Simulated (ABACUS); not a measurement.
# HfTe2 (P-3m1) in ABACUS: equation of state, part 2 of 2

ABACUS 3.10.1. Earlier steps stand in the parts before.

## Step 6: Equation of state, PBE, 33.00 Å³/atom (volume scaled by 1.02)

Contents of INPUT:

```
INPUT_PARAMETERS
suffix              HfTe2
calculation         scf
basis_type          pw
pseudo_dir          ./
symmetry            1
dft_functional      pbe
ecutwfc             83
pseudo_rcut         10
nspin               1
nbands              27
ks_solver           dav
smearing_method     fd
smearing_sigma      0.00367493
scf_thr             1e-08
scf_nmax            100
mixing_type         broyden
mixing_beta         0.7
cal_force           1
cal_stress          1
kpar                4
```

Contents of STRU:

```
ATOMIC_SPECIES
Hf 178.4900 Hf.upf
Te 127.6000 Te.upf

LATTICE_CONSTANT
1.8897261246

LATTICE_VECTORS
4.0188406590 0.0000000000 0.0000000000
-2.0094203295 3.4804181045 0.0000000000
0.0000000000 0.0000000000 7.0789360057

ATOMIC_POSITIONS
Direct

Hf
0.0
1
0.0000000000 0.0000000000 0.0000000000 1 1 1

Te
0.0
2
0.6666666667 0.3333333333 0.7526993500 1 1 1
0.3333333333 0.6666666667 0.2473006500 1 1 1
```

Contents of KPT:

```
K_POINTS
0
Gamma
8 8 4 0 0 0
```

Potentials or basis: PseudoDojo NC SR 0.4.1 PBE standard, plane waves.

The run is started by

```bash
$ OMP_NUM_THREADS=1 mpirun -np 4 abacus > log
```

running log:

```text
ABACUS v3.10.1

               Atomic-orbital Based Ab-initio Computation at UStc

 ------------------------------------------------------------------------------------

 READING GENERAL INFORMATION
                           global_out_dir = OUT.HfTe2/
                           global_in_card = INPUT
                               pseudo_dir = ./
                              orbital_dir =
                                    DSIZE = 4
                                    GSIZE = 1

 READING UNITCELL INFORMATION
                                    ntype = 2
                  lattice constant (Bohr) = 1.88973
              lattice constant (Angstrom) = 1

 READING ATOM TYPE 1
                               atom label = Hf
                      L=0, number of zeta = 1
                      L=1, number of zeta = 1
                      L=2, number of zeta = 1
             number of atom for this type = 1

 READING ATOM TYPE 2
                               atom label = Te
                      L=0, number of zeta = 1
                      L=1, number of zeta = 1
                      L=2, number of zeta = 1
             number of atom for this type = 2

                        TOTAL ATOM NUMBER = 3
DIRECT COORDINATES
    atom                   x                   y                   z     mag                  vx                  vy                  vz
taud_Hf1            0.0000000000        0.0000000000        0.0000000000  0.0000        0.0000000000        0.0000000000        0.0000000000
taud_Te1            0.6666666667        0.3333333333        0.7526993500  0.0000        0.0000000000        0.0000000000        0.0000000000
taud_Te2            0.3333333333        0.6666666667        0.2473006500  0.0000        0.0000000000        0.0000000000        0.0000000000

                          Volume (Bohr^3) = 668.185
                             Volume (A^3) = 99.0147

 Lattice vectors: (Cartesian coordinate: in unit of a_0)
             +4.01884                  +0                  +0
             -2.00942            +3.48042                  +0
                   +0                  +0            +7.07894
 Reciprocal vectors: (Cartesian coordinate: in unit of 2 pi/a_0)
            +0.248828           +0.143661                  -0
                   -0           +0.287322                  -0
                   +0                  -0           +0.141264
 The esolver type has been set to : ksdft_pw
[... 244 lines left out ...]

 Notice: Threshold on eigenvalues was too large.
 hsover_error=0.44 > DRHO=0.0899091
 Origin diag ethr = 0.01
 New diag ethr = 0.000204339

 Density error is 0.0902589394342
                          Error Threshold = 0.000204338882681
----------------------------------------------------------
     Energy           Rydberg                 eV
----------------------------------------------------------
 E_KohnSham     -532.4204742798      -7243.9521820672
 E_Harris       -532.1285754486      -7239.9806947240
 E_Fermi        0.6555956859         8.9198369124
----------------------------------------------------------
[... 75 lines left out ...]
 Density error is 3.27189555368e-09
                          Error Threshold = 1.42104101361e-10
----------------------------------------------------------
     Energy           Rydberg                 eV
----------------------------------------------------------
 E_KohnSham     -532.4443775220      -7244.2774023626
 E_KS(sigma->0) -532.4441472785      -7244.2742697393
 E_Harris       -532.4436912178      -7244.2680647148
 E_band         -53.4401359280       -727.0903505151
 E_one_elec     -257.2588175103      -3500.1857788820
 E_Hartree      141.1175174090       1920.0023243761
 E_xc           -126.9946161361      -1727.8503947735
 E_Ewald        -289.3080007977      -3936.2372878367
 E_entropy(-TS) -0.0004604870        -0.0062652466
 E_descf        0.0000000000         0.0000000000
 E_exx          0.0000000000         0.0000000000
 E_Fermi        0.6559861508         8.9251494601
----------------------------------------------------------

 charge density convergence is achieved
 final etot is -7244.2774024 eV
 EFERMI = 8.9251494601 eV

 STATE ENERGY(eV) AND OCCUPATIONS    NSPIN == 1
 1/9 kpoint (Cartesian) = 0.0000 0.0000 0.0000 (8463 pws)
       1       -54.2161     0.00781250
       2       -27.5230     0.00781250
       3       -27.5230     0.00781250
       4       -27.5202     0.00781250
       5       -27.5202     0.00781250
       6       -27.5016     0.00781250
[... 164 lines left out ...]
      26        12.2749    3.75833e-31
      27        12.7803    1.53192e-35

[... levels at 3 further k points ...]

------------------------------------------------------------------------------------------
 TOTAL-FORCE (eV/Angstrom)
------------------------------------------------------------------------------------------
                       Hf1         0.0000000000         0.0000000000         0.0000000000
                       Te1         0.0000000000         0.0000000000        -0.0248764252
                       Te2         0.0000000000         0.0000000000         0.0248764252
------------------------------------------------------------------------------------------

----------------------------------------------------------------
 TOTAL-STRESS (KBAR)
----------------------------------------------------------------
        -7.7791701913        -0.0000000000         0.0000000000
         0.0000000000        -7.7791701911        -0.0000000000
         0.0000000000         0.0000000000         2.4425190091
----------------------------------------------------------------
 TOTAL-PRESSURE: -4.371940 KBAR

 --------------------------------------------
 !FINAL_ETOT_IS -7244.2774023626234339 eV
 --------------------------------------------
```

stdout:

```text
ABACUS v3.10.1

               Atomic-orbital Based Ab-initio Computation at UStc

%%%%%%%%%%%%%%%%%%%%%%%%%%%%%%%%%%%%%%%%%%%%%%%%%%%%%%%%%%%%%%%%%%%%%%%%%%%%%%%%%%%%%%%%%%%%%%%%%%%%%%%%%
 Warning: the number of valence electrons in pseudopotential > 4 for Hf: [Xe] 4f14 5d2 6s2
[... 35 lines left out ...]
 TOTAL-STRESS (KBAR)
----------------------------------------------------------------
        -7.7791701913        -0.0000000000         0.0000000000
         0.0000000000        -7.7791701911        -0.0000000000
         0.0000000000         0.0000000000         2.4425190091
----------------------------------------------------------------
 TOTAL-PRESSURE: -4.371940 KBAR
```

Results:

* Free energy: -7244.2774 eV
* Pressure: -0.4 GPa
* Largest force: 0.025 eV/Å
* Band gap on the k mesh: none (metal or under the smearing width)

Caveat: this functional lacks dispersion, which binds the layers, so the pressure and a relaxed spacing across them are unreliable.

## Step 7: Equation of state, PBE, 33.65 Å³/atom (volume scaled by 1.04)

INPUT is that of step 6.

STRU, as its differences from that of step 6:

```diff
@@ -8,5 +8,5 @@
 LATTICE_VECTORS
-4.0188406590 0.0000000000 0.0000000000
--2.0094203295 3.4804181045 0.0000000000
-0.0000000000 0.0000000000 7.0789360057
+4.0449377581 0.0000000000 0.0000000000
+-2.0224688791 3.5030188553 0.0000000000
+0.0000000000 0.0000000000 7.1249044107
```

KPT is that of step 6.

The run is started by

```bash
$ OMP_NUM_THREADS=1 mpirun -np 4 abacus > log
```

Results (log left out):

| Property | Result |
| --- | --- |
| Free energy | -7244.2658 eV |
| Pressure | -1.5 GPa |
| Largest force | 0.165 eV/Å |
| Band gap on the k mesh | none (metal or under the smearing width) |

Caveat: this functional lacks dispersion, which binds the layers, so the pressure and a relaxed spacing across them are unreliable.

## Step 8: Equation of state, PBE, 34.30 Å³/atom (volume scaled by 1.06)

INPUT is that of step 7.

STRU, as its differences from that of step 7:

```diff
@@ -8,5 +8,5 @@
 LATTICE_VECTORS
-4.0449377581 0.0000000000 0.0000000000
--2.0224688791 3.5030188553 0.0000000000
-0.0000000000 0.0000000000 7.1249044107
+4.0707023875 0.0000000000 0.0000000000
+-2.0353511938 3.5253316789 0.0000000000
+0.0000000000 0.0000000000 7.1702871910
```

KPT is that of step 7.

The run is started by

```bash
$ OMP_NUM_THREADS=1 mpirun -np 4 abacus > log
```

Results (log left out):

- Free energy: -7244.2421 eV
- Pressure: -2.4 GPa
- Largest force: 0.348 eV/Å
- Band gap on the k mesh: none (metal or under the smearing width)

Caveat: this functional lacks dispersion, which binds the layers, so the pressure and a relaxed spacing across them are unreliable.

## Step 9: Equation of state, PBE

Potentials or basis: PseudoDojo NC SR 0.4.1 PBE standard, plane waves.

No new run: the results of the series are fitted here.

Results:

- Equilibrium volume: 32.76 Å³/atom
- Bulk modulus at fixed shape and positions: 58 GPa
- Pressure derivative of the bulk modulus: 4.2

Energy against volume, from the lowest point:
| volume (Å³/atom) | energy (meV/atom) |
| --- | --- |
| 30.416 | 34.27 |
| 31.063 | 17.18 |
| 31.711 | 6.14 |
| 32.358 | 0.59 |
| 33.005 | 0.00 |
| 33.652 | 3.88 |
| 34.299 | 11.78 |

Caveat: the cell was scaled at fixed shape and fractional positions, which overstates the stiffness of a crystal with free parameters, most of all of layers and chains; this functional lacks dispersion, which binds the layers, so the pressure and a relaxed spacing across them are unreliable. The run has no spin-orbit coupling, so splittings on Hf, Te are missing.
